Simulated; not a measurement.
The elements of this relaxed crystal are hidden behind letters.

```
lattice vectors (Å)
  -2.2012    2.2012    4.3288
   2.2012   -2.2012    4.3288
   2.2012    2.2012   -4.3288
fractional positions
X 0.0000 0.5000 0.5000
X 0.7459 0.7459 0.0000
X 0.2541 0.2541 0.0000
X 0.5000 0.0000 0.5000
Z 0.2500 0.7500 0.5000
Z 0.7500 0.2500 0.5000
Z 0.0000 0.0000 0.0000
```

These are results of DFT PBE, scalar-relativistic, plane waves, PAW, not measurements. The final run on the 7-atom cell used 420 eV, a Γ-centred 12×12×12 mesh, 0.10 eV smearing and no spin polarisation.

| Item | Value |
| --- | --- |
| Space group | I4/mmm (No. 139) |
| Conventional cell | a = 4.402 Å, c = 8.658 Å |
| Volume per atom | 11.99 Å³ |
| Density | 8.19 g/cm³ |
| Formation energy | −0.99 eV/atom |
| Gap on the 12×12×12 mesh of the 7-atom cell | 0 eV (a metal) |

Energies are uncorrected and count from the elements' standard states at the same level.

Question: X is a d-block element of period 5 and Z is a p-block element of period 2. Which elements are they?

Answer: X = Nb, Z = N, so the formula is Nb4N3. Density times volume gives a mean mass of 8.19 × 11.99/1.6605 = 59.1 u per atom, and this set has 59.1 u. Among the elements that the hints allow, noble gases aside, only these give it. Nb on a site of symmetry mmm has 4 N at 2.16–2.20 Å; around Nb on a site of symmetry 4mm lie 5 N at 2.20 Å; N on a site of symmetry -4m2 is surrounded by 6 Nb at 2.16–2.20 Å; 1 more site not described.

A later test with randomly moved atoms came back to the same energy, though modes that don't fit the test's cell weren't probed.

Wall time of the runs with 7 atoms in the input, where recorded: PBE single point (2 runs), 5.3 to 13 s each; PBE cell relaxation (2 runs), 23 s to 2.9 min each. They ran on one thread of Intel Xeon Platinum 8259CL (Skylake/Cascade Lake). Launch command: `dft run input.yaml --threads 1 --pin off --max-ram 2560MiB --backend cpu --events-out ev --progress --plain --runs-dir out`. The times give a sense of scale, and aren't a controlled comparison. The hosts were shared, so the times are rough. The program was a development build.
